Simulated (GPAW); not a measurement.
A calculation with GPAW 26.7.0 of HfSeS (cli, Cartesian positions):

HfSeS.xyz

```xyz
3
Lattice="3.7020407655 0.0000000000 0.0000000000 -1.8510203828 3.2060613488 0.0000000000 0.0000000000 0.0000000000 6.2831612907" Properties=species:S:1:pos:R:3 pbc="T T T"
Hf     0.0000000000      0.0000000000      6.2085241832
Se    -0.0000000002      2.1373742326      1.5235677160
S      1.8510203829      1.0686871162      4.8342306822
```

Potentials or basis: GPAW PAW data sets (gpaw-data 1.2.1), pw.

Command:

```console
$ OMP_NUM_THREADS=1 gpaw run HfSeS.xyz -p 'mode=PW(600),xc=PBE,kpts={size:(8,8,5),gamma:True},occupations={name:fermi-dirac,width:0.05},nbands=24,convergence={density:1e-05,energy:1e-05},maxiter=150,txt=gpaw.txt' --properties efs -w gs.gpw
```

The cell comes from a database or a generator and needn't be the stable form of this composition.

**Question.** Write the same calculation in another form: ASE script, structure typed inline.

**Answer.** As run:

Contents of run.py:

```python
from ase import Atoms
from ase.dft.bandgap import bandgap
from ase.io import write
from ase.units import Bohr, GPa
from gpaw import GPAW, PW
from gpaw.elf import elf_from_dft_calculation

atoms = Atoms(['Hf', 'Se', 'S'],
              cell=[[3.7020407655, 0.0, 0.0],
                    [-1.8510203828, 3.2060613488, 0.0],
                    [0.0, 0.0, 6.2831612907]],
              scaled_positions=[[0.0, 0.0, 0.98812109],
                                [0.3333333333, 0.6666666667, 0.24248426],
                                [0.6666666667, 0.3333333333, 0.76939465]],
              pbc=True)

calc = GPAW(mode=PW(600),
            xc='PBE',
            kpts={'size': (8, 8, 5), 'gamma': True},
            occupations={'name': 'fermi-dirac', 'width': 0.05},
            nbands=24,
            convergence={'density': 1e-05, 'energy': 1e-05},
            maxiter=150,
            txt='gpaw.txt')
atoms.calc = calc
energy = atoms.get_potential_energy()
forces = atoms.get_forces()
stress = atoms.get_stress()
calc.write('gs.gpw')
write('result.traj', atoms)
print(f'Energy: {energy:.6f} eV')
print('Forces (eV/A):')
print(forces.round(4))
print('Stress (GPa):', (stress / GPa).round(3))
print('Fermi level:', round(calc.get_fermi_level(), 4), 'eV')
print(f'Gap: {bandgap(calc)[0]:.4f} eV, direct: {bandgap(calc, direct=True)[0]:.4f} eV')

# fields on the real-space grid
write('density.cube', atoms, data=calc.get_pseudo_density() * Bohr**3)
write('potential.cube', atoms, data=calc.get_electrostatic_potential())
write('elf.cube', atoms, data=elf_from_dft_calculation(calc).data)
```

Potentials or basis: GPAW PAW data sets (gpaw-data 1.2.1), pw.

Launch:

```sh
$ OMP_NUM_THREADS=1 python run.py
```

Both were run:

|  | cli, Cartesian positions | ASE script, structure typed inline |
| --- | --- | --- |
| Pressure | 1.9 GPa | 1.9 GPa |
| Largest force | 0.322 eV/Å | 0.322 eV/Å |
| Band gap on the k mesh | 0.81 eV, indirect (least direct gap 1.62 eV) | 0.81 eV, indirect (least direct gap 1.62 eV) |

Keys that steer only the numerical path or the files written may differ.

Caveat: spin-orbit coupling is left out, which moves the levels of the heavy elements; an odd mesh through Γ misses points on the zone boundary, where band edges often lie; this functional lacks dispersion, which binds the layers, so the pressure and a relaxed spacing across them are unreliable.

Of two timed runs behind this (PBE single point; inputs of 3 atoms), the shorter needed 48 s of wall time and the longer 51 s, on one thread of Intel Xeon Platinum 8259CL (Skylake/Cascade Lake). The hosts were shared, so the times are rough.
